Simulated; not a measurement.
**LaBi: energy and pressure over a range of volumes**

Aim: scale the cell of LaBi up and down at fixed shape and fractional positions, and get the equilibrium volume and bulk modulus with LAPW, PAW and all-electron datasets made for the crystal.

Program: an electronic-structure code. Level of theory: DFT r²SCAN, scalar-relativistic. These are calculated values, not measurements.

**Measured values to compare with.**

From “Tuning the electronic and the crystalline structure of LaBi by pressure”, 2016, arxiv:1607.03560, for a powder of LaBi: bulk modulus 52 ± 1 GPa.

The results are compared with them further down.

**1. The structure to begin with**

Symmetry: Fm-3m, No. 225, cubic system. Conventional cell: a = 6.663 Å, b = 6.663 Å, c = 6.663 Å, α = 90.00°, β = 90.00°, γ = 90.00°. La (site symmetry m-3m) is surrounded by 6 Bi at 3.33 Å. Bi (site symmetry m-3m) is surrounded by 6 La at 3.33 Å.

Structure file:

```
La Bi
1.0
     0.00000    3.33160    3.33160
     3.33160    0.00000    3.33160
     3.33160    3.33160    0.00000
La Bi
1 1
Direct
  0.50000 0.50000 0.50000
  0.00000 0.00000 0.00000
```

Structure from a Materials Project entry, not relaxed further.

Atoms are numbered in the order of the input: La1, Bi2.

**2. Volume × 0.9405, LAPW**

input.yaml reads:

```yaml
crystal:
  lattice:
    - [0.0, 3.2641654069, 3.2641654069]
    - [3.2641654069, 0.0, 3.2641654069]
    - [3.2641654069, 3.2641654069, 0.0]
  atoms:
    - { symbol: La, position: [0.5, 0.5, 0.5] }
    - { symbol: Bi, position: [0.0, 0.0, 0.0] }
kpoints:
  mp_grid: { grid: [11, 11, 11] }
scf:
  occupations: { method: fermi_dirac, width: 0.08 }
hamiltonian:
  xc: r2scan
  pseudopotentials: { kind: all_electron, lapw: { basis_error: 0.0005 } }
output:
  forces: true
  stress: true
  eigenvalues: true
```

Command:

```
dft run input.yaml --threads 1 --pin off --max-ram 2048MiB --backend cpu --events-out ev --progress --plain --runs-dir out
```

The program printed (excerpt; [...] marks lines left out):

```text
LAPW: plane waves up to 6.861 Å⁻¹, error target 5.0e-4 eV per atom; small_component_spin mean_spin; La in spheres of 1.573 Å, 29 of its electrons in bands, Dirac shells []; Bi in spheres of 1.692 Å, 37 of its electrons in bands, Dirac shells []
[...]
Pseudopotentials: kind: all_electron
Pseudopotential: La, LAPW, valence charge 29, Koelling and Harmon's equation, gaussian nucleus
Pseudopotential: Bi, LAPW, valence charge 37, Koelling and Harmon's equation, gaussian nucleus
Functional definition: r2SCAN
[...]
Crystal: 2 atoms, lattice volume = 69.558 Å³
Basis set: ecut = 179.35443242566706 eV, 339 PW (Γ), exchange–correlation at level 3
Bands: 40, of which v1, the nominal top of the filled ones, is band 33 counted from 1 (32 counted from 0)
Symmetry: 48 space group operations
Space group: Fm-3m (ITA 225), of the structure as read, at distance tolerance 4.1e-5 Å
k-points: 56 of 1331
[...]
SCF iter   1: F=—  HF=-816915.642740 eV  |F-HF|=—  |Δ(HF+E_count)|=         —  Δρ=1.49e-2  dr2=3.41e-1  dr2_τ=6.57e-1  ethr=5.18e-4  ⟨swp⟩=2.1  Hψ=13732  notcnv=0
[...]
the basis was enlarged: its passes take 1.1 MiB over the memory plan, 1 of 1 planned eigensolver slots
[...]
SCF iter  11: F=-816915.839466 eV  HF=-816915.839466 eV  |F-HF|=5.12e-9  |Δ(HF+E_count)|=   1.34e-8  Δρ=2.64e-6  dr2=5.69e-9  dr2_τ=2.35e-8  ethr=2.30e-10  ⟨swp⟩=2.9  Hψ=7133  notcnv=0
[...]
SCF converged after 11 iterations
Free energy (F): -816915.839466 eV
[...]
E sigma→0 (E₀):  -816915.837483 eV
Entropy (-TS):   -0.003967 eV (-1.984 meV/atom)
Fermi energy:    14.022255 eV
[...]
--- Forces (eV/Å), atoms counted from 1 ---
  atom   1  La     0.00000000    -0.00000000    -0.00000000
  atom   2  Bi    -0.00000000    -0.00000000     0.00000000
[...]
--- Stress (GPa, compression-positive) ---
        3.507612       0.000000       0.000000
        0.000000       3.507612      -0.000000
        0.000000      -0.000000       3.507612
  P = ⅓ Tr σ = 3.5076 GPa (35.076 kbar)
--- Band table (eV; the first three rows and the last of 56) ---
[...]
```

It took 38 s on 1 thread of Arm Neoverse V1, shared host.

In short: pressure 3.51 GPa; no gap.

**3. Volume × 0.9405, PAW**

Changes to input.yaml since step 2:

```diff
@@ -14,3 +14,3 @@
   xc: r2scan
-  pseudopotentials: { kind: all_electron, lapw: { basis_error: 0.0005 } }
+  pseudopotentials: { kind: paw }
 output:
@@ -19 +19,2 @@
   eigenvalues: true
+  efg: { contact_densities: true }
```

Command:

```
dft run input.yaml --threads 1 --pin off --max-ram 2048MiB --backend cpu --events-out ev --progress --plain --runs-dir out
```

The program printed (excerpt; [...] marks lines left out):

```text
La, Bi: output.efg is read without spin–orbit coupling, which moves field gradients at and beside such atoms by some per cent and up to a factor of two; PAW files take it under magnetization.noncollinear and magnetization.spin_orbit
[...]
Pseudopotentials: kind: paw
Pseudopotential: La, paw, valence charge 11, recommended cutoff 500 eV (meta_gga)
Pseudopotential: Bi, paw, valence charge 15, recommended cutoff 500 eV (meta_gga)
[... 1 set-up line as earlier in the session ...]
[...]
Crystal: 2 atoms, lattice volume = 69.558 Å³
Basis set: ecut = 500 eV, 1807 PW (Γ), exchange–correlation on 144×144×144 points (64 copies of the dense FFT grid, shifted against one another)
Bands: 17, of which v1, the nominal top of the filled ones, is band 13 counted from 1 (12 counted from 0)
[... 2 set-up lines as earlier in the session ...]
[...]
  atom   1  La     0.00000000    -0.00000000     0.00000000
  atom   2  Bi    -0.00000000     0.00000000     0.00000000
[...]
--- Stress (GPa, compression-positive) ---
        3.489277       0.000000       0.000000
       -0.000000       3.489277       0.000000
        0.000000       0.000000       3.489277
  P = ⅓ Tr σ = 3.4893 GPa (34.893 kbar)
--- PAW observables at the nuclei: V_zz in 10²¹ V/m², potentials from the cell's mean, atoms counted from 1 ---
  atom   1  La V_zz =    +0.000000   η = 0.0000   by run symmetry: forbidden
            electrostatic potential = -9875.185012 V   contact ρ = 2245794.348404 e/Å³
  atom   2  Bi V_zz =    -0.000000   η = 0.0000   by run symmetry: forbidden
            electrostatic potential = -17832.815242 V   contact ρ = 17898339.757666 e/Å³
--- Band table (eV; the first three rows and the last of 56) ---
  k-point 0: bands = ["-23.3228", "-11.8416", "-11.8416", "-11.7824", "-11.7824", "-11.7824", "-6.5361", "-6.5361", "-6.5361", "-0.4385", "10.7216", "10.7216", "10.7216", "11.9425", "11.9425", "11.9425", "12.6586"]
[...]
```

Wall time 16 s (1 thread of Arm Neoverse V1, shared host).

This run gives: pressure 3.49 GPa; no gap.

**4. Volume × 0.9405, crystal datasets**

Changes to input.yaml since step 3:

```diff
@@ -14,3 +14,3 @@
   xc: r2scan
-  pseudopotentials: { kind: paw }
+  pseudopotentials: { kind: all_electron, datasets: crystal }
 output:
```

Command:

```
dft run input.yaml --threads 1 --pin off --max-ram 2048MiB --backend cpu --events-out ev --progress --plain --runs-dir out
```

The program printed (excerpt; [...] marks lines left out):

```text
[...]
La, Bi: output.efg is read without spin–orbit coupling, which moves field gradients at and beside such atoms by some per cent and up to a factor of two; PAW files take it under magnetization.noncollinear and magnetization.spin_orbit
[...]
[... 1 set-up line as earlier in the session ...]
Pseudopotential: La, paw, valence charge 11, recommended cutoff 260 eV (normal), Koelling and Harmon's equation, gaussian nucleus
Pseudopotential: Bi, paw, valence charge 15, recommended cutoff 260 eV (normal), Koelling and Harmon's equation, gaussian nucleus
[... 1 set-up line as earlier in the session ...]
[...]
Crystal: 2 atoms, lattice volume = 69.558 Å³
Basis set: ecut = 260 eV, 645 PW (Γ), exchange–correlation on 108×108×108 points (27 copies of the dense FFT grid, shifted against one another)
Bands: 17, of which v1, the nominal top of the filled ones, is band 13 counted from 1 (12 counted from 0)
[...]
--- Forces (eV/Å), atoms counted from 1 ---
  atom   1  La     0.00000000    -0.00000000     0.00000000
  atom   2  Bi    -0.00000000     0.00000000    -0.00000000
[...]
--- Stress (GPa, compression-positive) ---
        3.508788       0.000000      -0.000000
        0.000000       3.508788       0.000000
       -0.000000       0.000000       3.508788
  P = ⅓ Tr σ = 3.5088 GPa (35.088 kbar)
--- PAW observables at the nuclei: V_zz in 10²¹ V/m², potentials from the cell's mean, atoms counted from 1 ---
  atom   1  La V_zz =    +0.000000   η = 0.0000   by run symmetry: forbidden
            electrostatic potential = -9875.824219 V   contact ρ = 2242691.124419 e/Å³
  atom   2  Bi V_zz =    +0.000000   η = 0.0000   by run symmetry: forbidden
            electrostatic potential = -17832.280736 V   contact ρ = 17854709.126988 e/Å³
--- Band table (eV; the first three rows and the last of 56) ---
  k-point 0: bands = ["-19.8659", "-8.3533", "-8.3533", "-8.2944", "-8.2944", "-8.2944", "-3.0821", "-3.0821", "-3.0821", "3.0093", "14.1786", "14.1786", "14.1786", "15.3936", "15.3936"]
[...]
```

Wall time 26 s (1 thread of Arm Neoverse V1, shared host).

Result: pressure 3.51 GPa; no gap.

**5. Volume × 0.97, LAPW**

input.yaml reads:

```yaml
crystal:
  lattice:
    - [0.0, 3.2979429299, 3.2979429299]
    - [3.2979429299, 0.0, 3.2979429299]
    - [3.2979429299, 3.2979429299, 0.0]
  atoms:
    - { symbol: La, position: [0.5, 0.5, 0.5] }
    - { symbol: Bi, position: [0.0, 0.0, 0.0] }
kpoints:
  mp_grid: { grid: [11, 11, 11] }
scf:
  occupations: { method: fermi_dirac, width: 0.08 }
hamiltonian:
  xc: r2scan
  pseudopotentials: { kind: all_electron, lapw: { basis_error: 0.0005 } }
output:
  forces: true
  stress: true
  eigenvalues: true
```

Command:

```
dft run input.yaml --threads 1 --pin off --max-ram 2048MiB --backend cpu --events-out ev --progress --plain --runs-dir out
```

The program printed (excerpt; [...] marks lines left out):

```text
LAPW: plane waves up to 6.780 Å⁻¹, error target 5.0e-4 eV per atom; small_component_spin mean_spin; La in spheres of 1.591 Å, 29 of its electrons in bands, Dirac shells []; Bi in spheres of 1.707 Å, 37 of its electrons in bands, Dirac shells []
[...]
[... 4 set-up lines as earlier in the session ...]
[...]
Crystal: 2 atoms, lattice volume = 71.740 Å³
Basis set: ecut = 175.1626035229815 eV, 339 PW (Γ), exchange–correlation at level 3
Bands: 40, of which v1, the nominal top of the filled ones, is band 33 counted from 1 (32 counted from 0)
[... 1 set-up line as earlier in the session ...]
Space group: Fm-3m (ITA 225), of the structure as read, at distance tolerance 4.2e-5 Å
k-points: 56 of 1331
[...]
the basis was enlarged: its passes take 1.1 MiB over the memory plan, 1 of 1 planned eigensolver slots
[...]
SCF iter  11: F=-816915.874062 eV  HF=-816915.874062 eV  |F-HF|=4.66e-9  |Δ(HF+E_count)|=   1.28e-8  Δρ=2.54e-6  dr2=6.62e-9  dr2_τ=1.20e-8  ethr=2.06e-10  ⟨swp⟩=2.9  Hψ=7130  notcnv=0
[...]
SCF converged after 11 iterations
Free energy (F): -816915.874062 eV
[...]
E sigma→0 (E₀):  -816915.872198 eV
Entropy (-TS):   -0.003727 eV (-1.864 meV/atom)
Fermi energy:    13.523903 eV
[...]
--- Forces (eV/Å), atoms counted from 1 ---
  atom   1  La    -0.00000000     0.00000000    -0.00000000
  atom   2  Bi     0.00000000    -0.00000000     0.00000000
[...]
--- Stress (GPa, compression-positive) ---
        1.620327       0.000000      -0.000000
        0.000000       1.620327       0.000000
       -0.000000       0.000000       1.620327
  P = ⅓ Tr σ = 1.6203 GPa (16.203 kbar)
--- Band table (eV; the first three rows and the last of 56) ---
[...]
```

It took 36 s on 1 thread of Arm Neoverse V1, shared host.

This run gives: pressure 1.62 GPa; no gap.

**6. Volume × 0.97, PAW**

Changes to input.yaml since step 5:

```diff
@@ -14,3 +14,3 @@
   xc: r2scan
-  pseudopotentials: { kind: all_electron, lapw: { basis_error: 0.0005 } }
+  pseudopotentials: { kind: paw }
 output:
@@ -19 +19,2 @@
   eigenvalues: true
+  efg: { contact_densities: true }
```

Command:

```
dft run input.yaml --threads 1 --pin off --max-ram 2048MiB --backend cpu --events-out ev --progress --plain --runs-dir out
```

The program printed (excerpt; [...] marks lines left out):

```text
La, Bi: output.efg is read without spin–orbit coupling, which moves field gradients at and beside such atoms by some per cent and up to a factor of two; PAW files take it under magnetization.noncollinear and magnetization.spin_orbit
[...]
[... 4 set-up lines as earlier in the session ...]
[...]
Crystal: 2 atoms, lattice volume = 71.740 Å³
Basis set: ecut = 500 eV, 1837 PW (Γ), exchange–correlation on 144×144×144 points (64 copies of the dense FFT grid, shifted against one another)
Bands: 17, of which v1, the nominal top of the filled ones, is band 13 counted from 1 (12 counted from 0)
[... 2 set-up lines as earlier in the session ...]
[...]
  atom   1  La     0.00000000     0.00000000     0.00000000
  atom   2  Bi    -0.00000000     0.00000000    -0.00000000
[...]
--- Stress (GPa, compression-positive) ---
        1.605309       0.000000       0.000000
       -0.000000       1.605309       0.000000
        0.000000       0.000000       1.605309
  P = ⅓ Tr σ = 1.6053 GPa (16.053 kbar)
--- PAW observables at the nuclei: V_zz in 10²¹ V/m², potentials from the cell's mean, atoms counted from 1 ---
  atom   1  La V_zz =    +0.000000   η = 0.0000   by run symmetry: forbidden
            electrostatic potential = -9874.524212 V   contact ρ = 2245794.007606 e/Å³
  atom   2  Bi V_zz =    +0.000000   η = 0.0000   by run symmetry: forbidden
            electrostatic potential = -17832.314299 V   contact ρ = 17898338.483881 e/Å³
--- Band table (eV; the first three rows and the last of 56) ---
  k-point 0: bands = ["-23.8302", "-12.2120", "-12.2120", "-12.1571", "-12.1571", "-12.1571", "-7.0327", "-7.0327", "-7.0327", "-0.7580", "10.2947", "10.2947", "10.2947", "11.5330", "11.5330", "11.5330", "12.1701"]
[...]
```

Wall time 16 s (1 thread of Arm Neoverse V1, shared host).

This run gives: pressure 1.61 GPa; no gap.

[end of part 1 of 2]
